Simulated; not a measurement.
## Zn2PHO5: gradients before and after relaxing the atoms

Start: an entry of the Crystallography Open Database (COD; perhaps a calculated or model structure), atoms as given.

Space group P2_12_12 (No. 18); a = 8.0990, b = 8.3250, c = 5.9660 Å.

```
site  Wyckoff  site symmetry       x       y       z
 Zn1       2a            ..2  0.0000  0.0000  0.9961
 Zn3       2a            ..2  0.0000  0.0000  0.5029
 Zn5       4c              1  0.3649  0.1377  0.2442
   H       4c              1  0.3100  0.4400  0.2500
   P       4c              1  0.2502  0.2614  0.7512
 O17       4c              1  0.2305  0.1518  0.9588
 O21       4c              1  0.3823  0.3766  0.2452
 O25       4c              1  0.1110  0.3907  0.7420
 O29       4c              1  0.4167  0.3539  0.7451
 O33       4c              1  0.2373  0.1540  0.5402
```

One atom of each set is listed.

Level of theory: DFT, PBE, plane waves and PAW, scalar-relativistic, 420 eV cutoff, Γ-centred 3×3×4 k-points, Fermi–Dirac smearing 0.02 eV.

The largest force at the start is 17 eV/Å. Relaxing the ions at fixed cell moves them by 0.343 Å at most (atom 10, H) and 0.121 Å rms.

| site | moved (Å) | first shell before | first shell after | V_zz before (10²¹ V/m²) | η before |
| --- | --- | --- | --- | --- | --- |
| Zn1 | 0.007 | 6 O at 2.01–2.27 Å | 6 O at 2.04–2.27 Å | 7.89 | 0.05 |
| Zn3 | 0.004 | 6 O at 2.03–2.32 Å | 6 O at 2.04–2.27 Å | 7.97 | 0.02 |
| Zn5 | 0.037 | 5 O at 1.99–2.07 Å | 5 O at 2.00–2.06 Å | -4.03 | 0.39 |
| H | 0.343 | 1 O at 0.79 Å | 1 O at 0.97 Å | 14.66 | 0.01 |
| P | 0.029 | 4 O at 1.55–1.56 Å | 4 O at 1.55–1.56 Å | 0.97 | 0.29 |
| O17 | 0.029 | 1 P at 1.55 Å, 2 Zn at 2.02–2.27 Å | 1 P at 1.55 Å, 2 Zn at 2.04–2.27 Å | 9.82 | 0.69 |
| O21 | 0.032 | 1 H at 0.79 Å, 3 Zn at 1.99–2.05 Å | 1 H at 0.97 Å, 3 Zn at 2.00–2.04 Å | 6.01 | 0.27 |
| O25 | 0.054 | 1 P at 1.56 Å, 2 Zn at 2.01–2.07 Å | 1 P at 1.56 Å, 2 Zn at 2.04–2.06 Å | 9.18 | 0.77 |
| O29 | 0.069 | 1 P at 1.55 Å, 2 Zn at 2.03–2.08 Å | 1 P at 1.56 Å, 2 Zn at 2.07 Å | 9.49 | 0.54 |
| O33 | 0.055 | 1 P at 1.55 Å, 1 Zn at 2.05 Å; also 1 Zn at 2.32 Å | 1 P at 1.55 Å, 2 Zn at 2.04–2.27 Å | 9.92 | 0.62 |

(1) What are V_zz and η after the relaxation?

## Answers

(1) 

| site | V_zz after | η after | change of V_zz |
| --- | --- | --- | --- |
| Zn1 | 6.91 | 0.09 | -0.98 |
| Zn3 | 6.97 | 0.09 | -1.00 |
| Zn5 | -4.49 | 0.20 | -0.46 |
| H | 4.07 | 0.02 | -10.59 |
| P | 0.93 | 0.07 | -0.04 |
| O17 | 9.97 | 0.62 | +0.15 |
| O21 | 10.17 | 0.25 | +4.16 |
| O25 | 9.47 | 0.70 | +0.29 |
| O29 | 9.70 | 0.46 | +0.21 |
| O33 | 9.97 | 0.62 | +0.05 |

The largest change of V_zz is on H, from 14.66 to 4.07. In per cent, |V_zz| changes by -13 to +12 on Zn, -72 on H, -4 on P, +1 to +69 on O (all sites that start above 0.5). Where |V_zz| stays above 0.1, η moves most on P, from 0.29 to 0.07. The bond to hydrogen gets longer (H–O from 0.79 to 0.97 Å), and the gradient at hydrogen falls steeply with it. Forces this large mark an entry whose positions are poorly determined or wrongly transcribed.

The entry's hydrogen positions were far off; the other atoms hardly move on relaxation.

Cost: of two timed runs behind this (inputs of 36 atoms), the shorter needed 72 s of wall time and the longer 4.2 min, on one thread of Intel Xeon 6975P-C (Granite Rapids). Launch command: `dft run input.yaml --threads 1 --pin off --max-ram 3072MiB --backend cpu --events-out ev --progress --plain --runs-dir out`. The hosts were shared, and the program was a development build.
